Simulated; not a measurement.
A run of the program is set up as follows.

The input input.yaml:

```yaml
crystal:
  lattice:
    - [3.8414080139, 0.0, 0.0]
    - [0.0, 3.86271575, 0.0]
    - [-1.8189421445, 0.0, 6.5289594201]
  atoms:
    - { symbol: Ta, position: [0.35046927, 0.0, 0.20868547] }
    - { symbol: Ta, position: [0.64953073, 0.0, 0.79131453] }
    - { symbol: O, position: [0.5, 0.0, 0.5] }
    - { symbol: O, position: [0.81023943, 0.0, 0.12937875] }
    - { symbol: O, position: [0.18976057, 0.0, 0.87062125] }
    - { symbol: O, position: [0.3378757, 0.5, 0.20167071] }
    - { symbol: O, position: [0.6621243, 0.5, 0.79832929] }
hamiltonian:
  xc: rpbe
  pseudopotentials: { kind: paw }
kpoints:
  mp_grid: { grid: [7, 7, 4] }
  band_path:
    path:
      - [[0.0, 0.0, 0.0], [0.0, 0.0, 0.5], [-0.4568498656, 0.0, 0.7163226273], [-0.5, 0.0, 0.5], [-0.5, 0.5, 0.5], [-0.5431501344, 0.5, 0.2836773727], [-0.5, 0.5, 0.0], [-0.5, 0.0, 0.0], [-0.5431501344, 0.0, 0.2836773727]]
      - [[-0.4568498656, 0.5, 0.7163226273], [0.0, 0.5, 0.5], [0.0, 0.5, 0.0]]
      - [[0.0, 0.0, 0.5], [0.0, 0.5, 0.5]]
    npoints: 10
scf:
  occupations: { method: fermi_dirac, width: 0.05 }
  n_extra_bands: 17
output:
  forces: true
  stress: true
  eigenvalues: true
  fatbands: false
```

Potentials or basis: built-in PAW.

Command:

```bash
$ dft run input.yaml --threads 4 --pin off --max-ram 11264MiB --backend cpu --events-out ev --progress --plain --runs-dir out
```

Q: What does it give for the band gap on the k mesh?

A: 2.38 eV, indirect (least direct gap 2.96 eV).

Q: Estimate the pressure.

A: 7.8 GPa.

Q: Predict the band gap along the path.

A: 2.32 eV, indirect (least direct gap 2.96 eV).

Q: Estimate the largest force.

A: 0.120 eV/Å.

Levels at the corners of the path, in eV from the valence-band top:
| point | band 24 | band 25 | band 26 | band 27 | band 28 | band 29 | band 30 | band 31 | band 32 | band 33 |
| --- | --- | --- | --- | --- | --- | --- | --- | --- | --- | --- |
| Γ | -1.04 | -0.92 | -0.80 | -0.61 | -0.60 | 2.36 | 2.74 | 2.89 | 4.43 | 4.45 |
| Y | -1.06 | -0.91 | -0.86 | -0.77 | -0.77 | 2.32 | 2.79 | 2.86 | 4.27 | 4.65 |
| H | -1.52 | -1.20 | -1.09 | -0.91 | -0.76 | 2.59 | 3.35 | 4.12 | 4.76 | 4.86 |
| C | -1.46 | -1.21 | -1.07 | -0.92 | -0.73 | 2.64 | 3.20 | 4.00 | 4.71 | 5.02 |
| E | -2.43 | -1.97 | -0.69 | -0.12 | 0.00 | 3.28 | 5.10 | 5.62 | 6.25 | 6.51 |
| M1 | -2.49 | -2.25 | -0.61 | -0.12 | -0.05 | 3.41 | 4.96 | 5.62 | 6.24 | 6.60 |
| A | -2.48 | -1.96 | -0.59 | -0.11 | -0.03 | 3.33 | 5.04 | 5.65 | 6.25 | 6.48 |
| X | -1.45 | -1.18 | -1.12 | -0.92 | -0.75 | 2.62 | 3.26 | 4.14 | 4.70 | 4.95 |
| H1 | -1.52 | -1.20 | -1.09 | -0.91 | -0.76 | 2.59 | 3.35 | 4.12 | 4.76 | 4.86 |
| M | -2.49 | -2.25 | -0.61 | -0.12 | -0.05 | 3.41 | 4.96 | 5.62 | 6.24 | 6.60 |
| D | -2.35 | -2.25 | -1.75 | -1.31 | -0.33 | 4.26 | 5.49 | 5.58 | 5.76 | 5.89 |
| Z | -2.37 | -2.36 | -1.82 | -1.64 | -0.31 | 4.44 | 5.53 | 5.73 | 5.79 | 5.96 |
| Y | -1.06 | -0.91 | -0.86 | -0.77 | -0.77 | 2.32 | 2.79 | 2.86 | 4.27 | 4.65 |
| D | -2.35 | -2.25 | -1.75 | -1.31 | -0.33 | 4.26 | 5.49 | 5.58 | 5.76 | 5.89 |

Caveat: the k mesh misses the band edges, so the gap on the mesh is wider than the one along the path; the pressure holds a Pulay correction of +0.5 GPa for the finite cutoff; spin-orbit coupling is left out, which moves the levels of the heavy elements; the PAW data sets come from PBE, with cores solved anew for the run's functional, which leaves a small shift of forces and pressure.

A run of the RPBE band structure behind this (7 atoms in its input) took 8.1 s on 4 threads of Arm Neoverse V2, with a peak memory of 0.51 GiB. The host was shared, and the program was a development build.
